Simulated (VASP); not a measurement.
The system is YNi2P2.

```xyz
5
Lattice="-1.9295 1.9295 4.6660 1.9295 -1.9295 4.6660 1.9295 1.9295 -4.6660" Properties=species:S:1:pos:R:3 pbc="T T T"
Y     0.0000    0.0000    0.0000
Ni    1.9295    0.0000    2.3330
Ni    0.0000    1.9295    2.3330
P     0.0000    0.0000    5.8325
P     0.0000    0.0000    3.4995
```

Base run:

| Item | Value |
| --- | --- |
| Program | VASP 6.6.1 |
| Functional | PBE |
| Potentials or basis | VASP PAW PBE potentials, release 64 (Y_sv, Ni, P) |
| Cutoff | 520 eV |
| k mesh | 7 × 7 × 7 |
| Occupations | fermi-dirac, width 0.05 eV |
| Spin | collinear spin, ferromagnetic start |
| Starting moments | [0.0, 1.0, 1.0, 0.0, 0.0] μB |
| Hubbard terms | Ni d U = 5 eV, Y d U = 5 eV |

Its results: band gap on the k mesh none (metal or under the smearing width); pressure 4.7 GPa; net moment 0.00 μB per cell; largest force 0.302 eV/Å.

Problem. The run is repeated on the same cell with these changes: hubbard terms from Ni d U = 5 eV, Y d U = 5 eV to Ni d U = 3 eV, Y d U = 3 eV. What comes out?

Solution. Band gap on the k mesh none (metal or under the smearing width); pressure 4.2 GPa; net moment 0.00 μB per cell; largest force 0.040 eV/Å.

Caveats: the cell's inner coordinates are idealised or old, which leaves forces on the atoms; the U is typed as a test and isn't derived for this compound.

Of two timed runs behind this (PBE+U single point; inputs of 5 atoms), the shorter took 3.3 min of wall time and the longer 3.4 min, on one MPI rank of Intel Xeon Platinum 8259CL (Skylake/Cascade Lake). Launch command: `mpirun -np 1 vasp_std > vasp.out`. The hosts were shared with other jobs, which can slow a run.
